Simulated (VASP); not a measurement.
Crystal: YZn.

```
Y Zn
1.0
     0.00000    2.96299    2.96299
     2.96299    0.00000    2.96299
     2.96299    2.96299    0.00000
Y Zn
1 1
Direct
  0.00000 0.00000 0.00000
  0.50000 0.50000 0.50000
```

The cell comes from a database or a generator and needn't be the stable form of this composition.

Base run:

* Program: VASP 6.6.1
* Functional: PBE
* Potentials or basis: VASP PAW PBE potentials, release 64 (Y_sv, Zn)
* Cutoff: 520 eV
* k mesh: 11 × 11 × 11
* Occupations: fermi-dirac, width 0.05 eV
* Spin: no spin polarisation

Its results: band gap on the k mesh none (metal or under the smearing width); pressure -0.1 GPa.

The run is repeated on the same cell with these changes: functional from PBE to PBEsol; further incar settings from ALGO = Fast; EDIFF = 1e-08; NBANDS = 18 to ALGO = Normal; EDIFF = 1e-08; NBANDS = 18. What comes out?

Band gap on the k mesh none (metal or under the smearing width); pressure -2.5 GPa.

Caveats: the PAW data sets were made with another functional, which shifts forces and pressure a little (some runs).

Run times: of two timed runs behind this (inputs of 2 atoms), the shorter took 73 s of wall time and the longer 2.8 min, on one MPI rank of AMD EPYC 7R43 (Zen 3). Launch command: `mpirun -np 1 vasp_std > vasp.out`. The hosts were shared with other jobs, which can slow a run.
